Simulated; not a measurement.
LiVO2:

```
V O Li
1.0
     1.41865    0.81906    4.92447
    -1.41865    0.81906    4.92447
     0.00000   -1.63812    4.92447
V O Li
1 2 1
Cartesian
  0.0000 0.0000 7.3867
  0.0000 0.0000 11.2012
  0.0000 0.0000 3.5722
  0.0000 0.0000 0.0000
```

* Program: an electronic-structure code
* Task: single point
* Functional: PBE
* Potentials or basis: built-in PAW
* Cutoff: 420 eV (not typed: the program's choice for these potentials)
* k mesh: 11 × 11 × 11
* Occupations: fermi-dirac, width 0.05 eV
* Spin: collinear spin, ferromagnetic start
* Starting moments: [2.0, 0.0, 0.0, 0.0] μB

On this cell: pressure 10.0 GPa; largest force 1.430 eV/Å; net moment 1.37 μB per cell; site moments V +0.99; O +0.04; Li +0.00 μB; band gap on the k mesh none (metal or under the smearing width).

The same run follows on a disturbed copy (atoms moved at random, drawn with an rms of 0.05 Å):

```
V O Li
1.0
     1.41865    0.81906    4.92447
    -1.41865    0.81906    4.92447
     0.00000   -1.63812    4.92447
V O Li
1 2 1
Direct
  0.48441 0.52146 0.49740
  0.74341 0.77127 0.75828
  0.26491 0.22044 0.24034
  0.98982 0.99173 0.01173
```

**Question.** What changes?

**Answer.** The energy (extrapolated to zero smearing) moves by +17.1 meV/atom; pressure 10.8 GPa; largest force 2.149 eV/Å; net moment 1.44 μB per cell; site moments V +0.99; O +0.04; Li +0.00 μB; band gap on the k mesh none (metal or under the smearing width).

Forces in eV/Å, atoms in the order of the input:
```
V    1.145 -0.277 -0.978
O    0.021  0.076 -1.051
O   -1.181  0.154  1.789
Li   0.015  0.047  0.241
```

Stress tensor (GPa, compression positive):
```
 9.91 -3.41 -5.05
-3.41  9.94  0.54
-5.05  0.54 12.53
```

Caveats: semilocal functionals often make such compounds metallic where correlation or magnetic order opens a gap, which also shifts bond lengths; forces of over 1 eV/Å show positions far from the minimum, so gaps and moduli don't describe the material at rest (some runs).

Time and hardware: of two timed runs behind this (PBE single point; inputs of 4 atoms), the shorter took 14 s of wall time and the longer 2.8 min, on one thread of Intel Xeon at 2.3 GHz. Launch command: `dft run input.yaml --threads 1 --pin off --max-ram 3584MiB --backend cpu --events-out ev --progress --plain --runs-dir out`. The hosts were shared, and the program was a development build.
